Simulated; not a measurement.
# CaH₁₂Cl₂O₆ and a variant

Base: a refined structure from the COD whose atoms were relaxed with PBE, the cell held.

```yaml
crystal:
  lattice:
    - [7.87600, 0.00000, 0.00000]
    - [-3.93800, 6.82082, 0.00000]
    - [0.00000, 0.00000, 3.95400]
  atoms:
    - { symbol: Ca, position: [0.00000, 0.00000, 0.00000] }
    - { symbol: H, position: [0.76543, 0.11371, 0.51822] }
    - { symbol: H, position: [0.88629, 0.65172, 0.51822] }
    - { symbol: H, position: [0.34828, 0.23457, 0.51822] }
    - { symbol: H, position: [0.11371, 0.76543, 0.48178] }
    - { symbol: H, position: [0.65172, 0.88629, 0.48178] }
    - { symbol: H, position: [0.23457, 0.34828, 0.48178] }
    - { symbol: H, position: [0.43592, 0.10035, 0.09916] }
    - { symbol: H, position: [0.89965, 0.33557, 0.09916] }
    - { symbol: H, position: [0.66443, 0.56408, 0.09916] }
    - { symbol: H, position: [0.10035, 0.43592, 0.90084] }
    - { symbol: H, position: [0.33557, 0.89965, 0.90084] }
    - { symbol: H, position: [0.56408, 0.66443, 0.90084] }
    - { symbol: Cl, position: [0.66667, 0.33333, 0.40298] }
    - { symbol: Cl, position: [0.33333, 0.66667, 0.59702] }
    - { symbol: O, position: [0.78518, 0.00000, 0.50000] }
    - { symbol: O, position: [0.00000, 0.78518, 0.50000] }
    - { symbol: O, position: [0.21482, 0.21482, 0.50000] }
    - { symbol: O, position: [0.31103, 0.00000, 0.00000] }
    - { symbol: O, position: [0.00000, 0.31103, 0.00000] }
    - { symbol: O, position: [0.68897, 0.68897, 0.00000] }
```

Atom numbers follow the list; atoms alike are taken as one site, whose name carries the number of the first.

The numbers come from a DFT calculation (PBE, plane waves and PAW, scalar-relativistic, 420 eV cutoff, Γ-centred 3×3×5 k-points, Fermi–Dirac smearing 0.02 eV).

Gradients in 10²¹ V/m²:

```csv
site,atoms,V_zz base,η base,V_zz variant,η variant
Ca,1,0.46,0.00,0.47,0.06
H2,"2, 3",3.56,0.11,3.56,0.11
H5,"5, 6",3.56,0.11,3.55,0.11
H4,4,3.56,0.11,3.55,0.10
H7,7,3.56,0.11,3.78,0.10
H8,"8, 9, 10, 11, 12, …",3.57,0.14,3.57,0.14
Cl14,14,-3.26,0.00,-3.26,0.01
Cl15,15,-3.26,0.00,-3.13,0.10
O16,"16, 17",-13.33,0.78,-13.32,0.78
O18,18,-13.33,0.78,-13.30,0.78
O19,19,-14.83,0.71,-14.82,0.71
O20,20,-14.83,0.71,-14.79,0.71
O21,21,-14.83,0.71,-14.83,0.71
```

**Question.** Which change was made?
A. x and y stretched by 3 %, ions relaxed
B. volume scaled by 0.97, ions relaxed
C. volume scaled by 1.06, ions relaxed
D. atom 7 (H) moved by 0.05 Å along (0.008, -0.010, -0.048) Å

**Answer.** D. It leaves 21 symmetry-distinct sites where the base has 6, which no other option does. The largest change of V_zz is on H7, from 3.56 to 3.78. The whole tensor moves most on O18, by 1.13 along its most changed direction. In per cent, |V_zz| changes by 0 to +6 on H, -4 to 0 on Cl, 0 on O (all sites that start above 0.5).

The lattice is static: at room temperature water may turn and average the couplings of its hydrogen.
For the variant: The atoms aren't relaxed after the move (largest force 0.3 eV/Å).

Timing: 5 timed runs behind this (inputs of 21 atoms) took 17 to 31 s of wall time each (median 28 s), on one thread of AMD EPYC 9R45 (Zen 5). Launch command: `dft run input.yaml --threads 1 --pin off --max-ram 3072MiB --backend cpu --events-out ev --progress --plain --runs-dir out`. The hosts were shared with other jobs. The program was a development build.
